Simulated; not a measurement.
## Structure search for BiBr3

All numbers below come from DFT PBE, scalar-relativistic, plane waves, PAW. All cells share a 420 eV cutoff and Γ-centred k meshes spaced at most about 0.3 Å⁻¹ (about 0.25 or finer for metals, 2π included). No spin polarisation.

Energies over the elements count from the elements' standard structures at the same level, with no fitted energy shifts. The references include crystalline Br.

These are static total energies at zero pressure. Only the structures computed here compete, so a lower one can exist. Weakly bound directions are ill-defined at this level, which has no dispersion term (C2/m, P31m, P6_3/mmc, P4/mbm), and this can change margins and order among such cells. These runs have no spin–orbit coupling, which can matter for Bi. Kohn–Sham gaps at this level usually fall short of measured ones. The missing spin–orbit coupling can work the other way here. The zero gap of P4/mbm, Pm-3m, P6/mmm may come from the functional, which often closes small gaps. The reference form of Br is held partly by dispersion forces, which this level lacks.

Invented guesses and database cells were relaxed alike, and ends that match in structure were merged. ΔE counts from the first row. Coordination counts Br atoms around Bi (those within 1.25 times the shortest such distance or 1.15 times the sum of covalent radii, 1.27 where that leaves under three; a plus sign parts nearer from farther groups; the shortest distance is added where it exceeds 1.18 times the sum of covalent radii). The ends were matched against large subsets of the Crystallography Open Database and the Materials Project, so a missing match doesn't prove that a structure is unreported.

```tsv
#	reached from	type and space group	atoms	Å³/atom	coordination	ΔE (meV/atom)	gap on mesh (eV)	in databases
1	a cell as deposited in COD	C2/m (No. 12)	8	43.4	Bi 6	0	2.89	COD
2	random cell with space group P31m	P31m (No. 157)	4	48.3	Bi 6	69	3.11	no match
3	Ni3Sn (D0_19) type (P6_3/mmc)	P6_3/mmc (No. 194)	8	51.5	Bi 6	70	2.98	no match
4	perovskite family, tilts a0a0c+, antipolar shifts	P42_12 (No. 90)	8	45.7	Bi 1+4	108	1.51	no match
5	Ti3Ag type (P4/mmm) distorted into a subgroup	P4/mbm (No. 127)	8	31.2	Bi 4+4	470	0.00	no match
6	BiF3 (D0_3) type (Fm-3m)	BiF3 (D0_3), Fm-3m (No. 225)	4	26.5	Bi 8+6 from 3.3 Å	580	0.40	no match
7	Cu3Au (L1_2) type (Pm-3m)	Pm-3m (No. 221)	4	27.1	Bi 12 from 3.4 Å	755	0.00	no match
8	random cell	P6/mmm (No. 191)	4	31.9	Bi 6	797	0.00	no match
```

The lowest: Space group C2/m (No. 12), monoclinic, a = 7.396 Å, b = 12.829 Å, c = 7.700 Å, β = 108.3°. Around Bi lie 6 Br at 2.91 Å; Br on a site of symmetry m is surrounded by 2 Bi at 2.91 Å; around Br on a site of symmetry 1 lie 2 Bi at 2.91 Å. Its energy over the elements is −0.772 eV/atom. It is a structure that the Crystallography Open Database (COD) lists.

```
Bi Br
1.0
     3.69818   -6.41436    0.00000
     3.69818    6.41436    0.00000
    -2.41596    0.00000    7.31144
Bi Br
2 6
Direct
  0.83371 0.16629 0.00000
  0.16629 0.83371 0.00000
  0.21338 0.21338 0.23152
  0.78661 0.78661 0.76848
  0.57404 0.93462 0.22898
  0.06538 0.42596 0.77102
  0.42596 0.06538 0.77102
  0.93462 0.57404 0.22898
```

The second: Space group P31m (No. 157), trigonal, a = 7.583 Å, c = 3.878 Å. Around Bi lie 6 Br at 2.85–3.00 Å; Br is surrounded by 2 Bi at 2.85–3.00 Å. Counting Br atoms around Bi, the first and the second both have Bi 6. Cells relaxed within their symmetry can be saddle points.

Space group P31m (No. 157). a = 7.583 Å, b = 7.583 Å, c = 3.878 Å, α = 90.00°, β = 90.00°, γ = 120.00°
```tsv
atom	site	symmetry	x	y	z
Bi	1a	3.m	0.0000	0.0000	0.7153
Br	3c	..m	0.2889	0.0000	0.2445
```

Some candidate types were left out of the draw beforehand, so a known form may be missing.
